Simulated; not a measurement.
A crystal relaxed with r2SCAN has space group R3m:H (No. 160) and a = 3.409 Å, c = 41.713 Å.

```tsv
atom	site	x	y	z
Zn	3a	0.0000	0.0000	0.2623
Zn	3a	0.6667	0.3333	0.0717
Zn	3a	0.0000	0.0000	0.1311
In	3a	0.0000	0.0000	0.0004
In	3a	0.6667	0.3333	0.1965
Xx	3a	0.6667	0.3333	0.2486
Xx	3a	0.0000	0.0000	0.0839
Xx	3a	0.0000	0.0000	0.1951
Xx	3a	0.6667	0.3333	0.1437
Xx	3a	0.0000	0.0000	0.3088
Xx	3a	0.6667	0.3333	0.0246
```

With r2SCAN the gap is 1.08 eV and direct, at Γ. The HSE06 gap is direct at Γ: 2.23 eV. Meshes: r2SCAN 8×8×8, HSE06 6×6×6.

Task: Which element is Xx?
A. S
B. Te
C. Se
D. O

Result: D. Xx is O: Zn3In2O6 (R3m) from a database structure. Zn has 4 O at 1.94–2.05 Å; Zn has 4 O at 1.96–2.03 Å; Zn has 4 O at 1.97–2.04 Å; In has 6 O at 2.21–2.23 Å; In has 5 O at 1.97–2.20 Å; O has 3 Zn at 2.05 Å and 1 In at 2.17 Å; O has 4 Zn at 1.97–2.03 Å; O has 3 In at 1.97 Å (further sites aren't listed).

Spin-unpolarised throughout; all numbers are computed.

Spin-orbit coupling is left out.

Timing: 6 timed runs behind this (inputs of 11 atoms) needed 15 s to 5 min of wall time each (median 30 s), on one NVIDIA H100 GPU, with 2 threads of AMD EPYC 7R13 (Zen 3). The hosts were shared, so the times are rough. The program was a development build.
